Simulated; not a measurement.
**LuAl₂Ge₂**

Level of theory: DFT, PBE, scalar-relativistic, no spin polarisation; plane waves to 420 eV with PAW datasets, Γ-centred 8×8×4 mesh, 0.05 eV Gaussian smearing. The datasets are the program's generated set soft_2.

```
CELL_PARAMETERS angstrom
4.28139 0.00000 0.00000
-2.14069 3.70779 0.00000
0.00000 0.00000 6.43962
ATOMIC_POSITIONS crystal
Lu 0.00000 0.00000 0.00000
Al 0.33333 0.66667 0.65093
Al 0.66667 0.33333 0.34907
Ge 0.33333 0.66667 0.25151
Ge 0.66667 0.33333 0.74849
```

The chain of runs began from a cell as deposited in COD, expanded in volume.

Question: Which orbitals carry the states at the Fermi level, and how many states are there?

Answer: Within 0.1 eV of it: Lu 5d 42 %, Al 3p 20 %, Al 3s 16 % (shares among the projected shells). The density of states at the Fermi level is about 1.6 states/eV per cell, averaged over 0.3 eV.

Density of states (tetrahedra, averaged over 0.5 eV; states/eV per cell of 5 atoms; energy in eV from the Fermi level; projections on Löwdin-orthogonalised atomic orbitals, summed over sites):

```csv
E,total,Lu 4f,Ge 4p,Lu 5d,Al 3p,Al 3s
-6.60,1.3,0.0,0.6,0.1,0.1,0.4
-6.10,2.9,0.7,1.0,0.2,0.2,0.6
-5.60,28.7,26.9,0.8,0.2,0.2,0.3
-5.10,1.8,0.2,0.7,0.2,0.2,0.2
-4.60,1.4,0.0,0.6,0.1,0.3,0.1
-4.10,1.6,0.0,0.8,0.1,0.5,0.1
-3.60,3.0,0.0,1.4,0.3,1.0,0.1
-3.10,2.6,0.0,1.3,0.4,0.8,0.1
-2.60,3.1,0.0,1.6,0.5,0.8,0.0
-2.10,2.6,0.0,1.5,0.6,0.5,0.0
-1.60,2.0,0.0,1.2,0.5,0.3,0.0
-1.10,1.0,0.0,0.4,0.2,0.1,0.1
-0.60,1.0,0.0,0.2,0.3,0.2,0.1
-0.10,1.5,0.0,0.2,0.6,0.3,0.2
0.40,1.6,0.0,0.2,0.6,0.3,0.3
0.90,3.0,0.0,0.4,1.0,0.7,0.4
1.40,3.6,0.0,0.4,1.1,0.8,0.4
1.90,3.8,0.0,0.4,1.5,0.8,0.4
2.40,3.9,0.0,0.4,1.6,0.9,0.3
2.90,5.0,0.0,0.6,2.2,0.9,0.3
3.40,3.9,0.0,0.7,1.5,0.7,0.3
3.90,2.6,0.0,0.4,0.6,0.7,0.3
```

The calculation's cell holds 59 valence electrons, an odd number. Without magnetic order each band takes two, so one stays part-filled and the crystal must be a metal. (Only strong correlation, outside this picture, could make a Mott insulator of it.)

Spin–orbit coupling, which matters for such heavy elements, is left out. Spin polarisation wasn't tried.

The PBE single point behind this (5 atoms in its input) took 11 s of wall time on 4 threads of AMD EPYC 9R45 (Zen 5), with a peak memory of 0.73 GiB. Command: `dft run input.yaml --threads 4 --pin off --max-ram 8192MiB --backend cpu --events-out ev --progress --plain --runs-dir out`. The host was shared, so the time is rough. The program was a development build.
